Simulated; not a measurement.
**Relaxation of Te2W**

Theory: DFT PBE+D3(BJ), scalar-relativistic, plane waves, PAW. Settings: 420 eV cutoff, 9×9×2 k-mesh, Gaussian smearing of 0.02 eV, no spin polarisation.

What was changed: equal strain along all axes, cell held, atoms relaxed: -1.0 %.

Spin–orbit coupling is left out, which can shift energies with elements as heavy as these.

Command:

```bash
dft run input.yaml --threads 1 --pin off --max-ram 1331MiB --backend cpu --events-out ev --progress --plain --runs-dir out
```

Input:

```yaml
crystal:
  lattice:
    - [3.4741705172, 0.0, 0.0]
    - [-1.7370852586, 3.008719925, 0.0]
    - [0.0, 0.0, 17.1768526371]
  atoms:
    - { symbol: Te, position: [0.3333333333, 0.6666666667, 0.8948469679] }
    - { symbol: Te, position: [0.3333333333, 0.6666666667, 0.1051530321] }
    - { symbol: W, position: [0.0, 0.0, 0.0] }
basis:
  ecutwfc: 420
kpoints:
  mp_grid: { grid: [9, 9, 2] }
hamiltonian:
  xc: pbe
  dispersion: d3bj
scf:
  occupations: { method: gaussian, width: 0.02 }
output:
  forces: true
  stress: true
  eigenvalues: true
relax:
  adjacent_minimum: "off"
  f_tol: 0.008
  max_steps: 40
```

F is the free energy.

At step 2 the energy rises: a step can overshoot before the optimiser corrects it.

Steps:

| step | F − F(1) (eV) | largest force component (eV/Å) |
| --- | --- | --- |
| 1 | 0.0000 | 0.494 |
| 2 | 0.1198 | 1.287 |
| 3 | -0.0155 | 0.055 |
| 4 | -0.0158 | 0.002 |
| 5 | -0.0158 | 0.002 |

Relaxed structure:

```cif
data_structure
_symmetry_space_group_name_H-M 'P 1'
_symmetry_Int_Tables_number 1
_cell_length_a 3.4742
_cell_length_b 3.4742
_cell_length_c 17.1769
_cell_angle_alpha 90.000
_cell_angle_beta 90.000
_cell_angle_gamma 120.000
_cell_volume 179.55
loop_
_atom_site_label
_atom_site_type_symbol
_atom_site_fract_x
_atom_site_fract_y
_atom_site_fract_z
_atom_site_occupancy
Te1 Te 0.33333 0.66667 0.89297 1
Te2 Te 0.33333 0.66667 0.10703 1
W1 W 0.00000 0.00000 0.00000 1
```

It takes space group P-6m2 (No. 187, hexagonal). The conventional cell has a = 3.474 Å, b = 3.474 Å, c = 17.177 Å, α = 90.00°, β = 90.00°, γ = 120.00°. Around Te (site symmetry 3m) lie 3 W at 2.72 Å. W (site symmetry -6m2) has 6 Te at 2.72 Å as nearest neighbours.

The run converged. The run took of the order of 90 core-seconds.